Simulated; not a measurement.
A run on ZrS3 that went wrong

Intended: ZrS3, PBE, plane waves and PAW. The input:

```yaml
crystal:
  lattice:
    - [5.1784842734, 0.0, 0.0]
    - [0.0, 3.65162466, 0.0]
    - [-1.1882176588, 0.0, 9.120816197]
  atoms:
    - { symbol: Zr, position: [0.28475845, 0.75, 0.65178673] }
    - { symbol: Zr, position: [0.71524155, 0.25, 0.34821327] }
    - { symbol: S, position: [0.87426438, 0.75, 0.17590559] }
    - { symbol: S, position: [0.12573562, 0.25, 0.82409441] }
    - { symbol: S, position: [0.23786358, 0.25, 0.44720625] }
    - { symbol: S, position: [0.76213642, 0.75, 0.55279375] }
    - { symbol: S, position: [0.52338434, 0.25, 0.82381262], spin: 2.0 }
    - { symbol: S, position: [0.47661566, 0.75, 0.17618738] }
basis:
  ecutwfc: 420
kpoints:
  mp_grid: { grid: [6, 8, 4] }
hamiltonian:
  xc: pbe
scf:
  occupations: { method: gaussian, width: 0.02 }
output:
  forces: true
  stress: true
  eigenvalues: true
  populations: true
magnetization:
  spin_polarized: false
```

Command:

```bash
dft run input.yaml --threads 2 --pin off --max-ram 5120MiB --backend cpu --events-out ev --progress --plain --runs-dir out
```

From the log:

```text
Error: inconsistent input (magnetization.spin_polarized): false but per-atom `spin:`, `per_species`, `initial_magnetization`, `magnetic_field`, or `spin_locking` is set
```

**Question.** What is wrong, and how is it cured?

**Answer.** The fault is starting moments without spin polarisation. Moments need two spin channels. The cure is the moments removed, as this run is meant to be without spin (a magnetic crystal would need spin polarisation switched on instead).

The change to the input:

```diff
 crystal:
   atoms:
-    - { symbol: S, position: [0.52338434, 0.25, 0.82381262], spin: 2.0 }
+    - { symbol: S, position: [0.52338434, 0.25, 0.82381262] }
-magnetization:
-  spin_polarized: false
```

Result of the mended run: a largest force of 0.367 eV/Å, a gap on the mesh of 1.15 eV.

The mended run took 27 s on 2 threads of AMD EPYC (Zen 3), on a shared host, peak memory 0.67 GiB.